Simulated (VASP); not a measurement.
Here is a VASP 6.6.1 calculation.

INCAR

```
PREC     = Accurate       # precision mode
ENCUT    = 520            # plane-wave cutoff, eV
EDIFF    = 1E-6           # SCF threshold, eV
ISMEAR   = 0              # smearing method
SIGMA    = 0.1            # smearing width, eV
LREAL    = F              # projectors in reciprocal space
LASPH    = T              # aspherical terms in the spheres
NELM     = 100            # most SCF steps
ALGO     = Fast           # electronic algorithm
ISIF     = 2              # what is computed and relaxed
LWAVE    = F              # write WAVECAR
LCHARG   = F              # write CHGCAR
GGA      = PE             # functional
NBANDS   = 24             # bands
```

File KPOINTS:

```
regular mesh
0
Gamma
  8 8 8
```

Contents of POSCAR:

```
Ti2Pd
1.0
   -1.5537160000      1.5537160000      4.9573150000
    1.5537160000     -1.5537160000      4.9573150000
    1.5537160000      1.5537160000     -4.9573150000
Ti Pd
2 1
Direct
    0.6643180000      0.6643180000      0.0000000000
    0.3356820000      0.3356820000      0.0000000000
    0.0000000000      0.0000000000      0.0000000000
```

Potentials or basis: VASP PAW PBE potentials, release 64 (Ti_sv, Pd).

Command:

```console
$ cat potpaw_PBE.64/Ti_sv/POTCAR potpaw_PBE.64/Pd/POTCAR > POTCAR
$ mpirun -np 1 vasp_std > vasp.out
```

(1) Estimate the pressure.

(2) What does it give for the band gap on the k mesh?

(3) Predict the largest force.

Results:

(1) 2.1 GPa.

(2) none (metal or under the smearing width).

(3) 0.046 eV/Å.

Time and hardware: the PBE single point behind this (3 atoms in its input) needed 4.2 min of wall time on one MPI rank of AMD EPYC 9R45 (Zen 5). The host was shared with other jobs.
